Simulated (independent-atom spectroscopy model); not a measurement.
## Zr₂HBr₂: microprobe k-ratios

Material: Zr₂HBr₂, density 5.362 g/cm³ (from a DFT-relaxed cell). Simulated microprobe data: single-scattering Monte Carlo (8000 tracks, Dirac elastic cross sections, Joy-Luo stopping), k-ratios against notional pure-element standards, absorption on the way out, no fluorescence or Coster-Kronig feeding. H to Be give no line.

Beam 15 keV at normal incidence, take-off angle 40°.

```
 line  mass share (%)  k-ratio  k / mass fraction  escaping fraction  mean depth (nm)
Zr Lα            53.1    0.408               0.77               0.64              310
Br Lα            46.6    0.432               0.93               0.71              330
```

Run: 0.82 s of CPU time on 1 thread of Intel(R) Xeon(R) Processor @ 2.60GHz (shared host), peak memory 0.87 GiB. The time includes the standards where they had not yet been cached.
